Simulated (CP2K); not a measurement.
The system is TiClO.

```
Ti Cl O
1.0
     3.38000    0.00000    0.00000
     0.00000    3.79000    0.00000
     0.00000    0.00000    8.03000
Ti Cl O
2 2 2
Cartesian
  1.6900 0.0000 7.0503
  0.0000 1.8950 0.9797
  0.0000 0.0000 5.4604
  1.6900 1.8950 2.5696
  0.0000 0.0000 0.5220
  1.6900 1.8950 7.5080
```

Base run:

```yaml
Program: CP2K 2026.2
Functional: PBEsol
Potentials_or_basis: POTENTIAL_UZH Ti GTH-PBE0-q12, Cl GTH-PBE0-q7, O GTH-PBE0-q6; DZVP-MOLOPT-SR-GTH basis
Density_cutoff: 8163 eV
k_mesh: 8 × 7 × 4
Occupations: fermi-dirac, width 0.05 eV
Spin: no spin polarisation
```

Its results: band gap on the k mesh none (metal or under the smearing width); pressure -2.5 GPa; largest force 1.916 eV/Å.

**Question.** The run is repeated on the same cell with these changes: potentials or basis from POTENTIAL_UZH Ti GTH-PBE0-q12, Cl GTH-PBE0-q7, O GTH-PBE0-q6; DZVP-MOLOPT-SR-GTH basis to GTH_POTENTIALS Ti GTH-PBE-q12, Cl GTH-PBE-q7, O GTH-PBE-q6; DZVP-MOLOPT-SR-GTH basis; potentials from Ti GTH-PBE0-q12 of POTENTIAL_UZH, Cl GTH-PBE0-q7 of POTENTIAL_UZH, O GTH-PBE0-q6 of POTENTIAL_UZH to Ti GTH-PBE-q12 of GTH_POTENTIALS, Cl GTH-PBE-q7 of GTH_POTENTIALS, O GTH-PBE-q6 of GTH_POTENTIALS. What comes out?

**Answer.** Band gap on the k mesh none (metal or under the smearing width); pressure -1.6 GPa; largest force 1.772 eV/Å.

Caveats: the potentials were made for another functional, which shifts forces and pressure; the cell's inner coordinates are idealised or old, which leaves forces on the atoms; this functional lacks dispersion, which binds the layers, so the pressure and a relaxed spacing across them are unreliable; the basis of atomic orbitals isn't converged, which shifts pressures, moduli and gaps; semilocal functionals often make such compounds metallic where correlation or magnetic order opens a gap, which also shifts bond lengths.

Cost: two timed runs behind this (PBEsol band structure; inputs of 6 atoms) took 21 s of wall time each, on 4 MPI ranks of Arm Neoverse V1. Launch command: `OMP_NUM_THREADS=1 mpirun -n 4 cp2k.psmp -i ticlo_bands.inp -o ticlo_bands.out`. The hosts were shared with other jobs, which can slow a run.
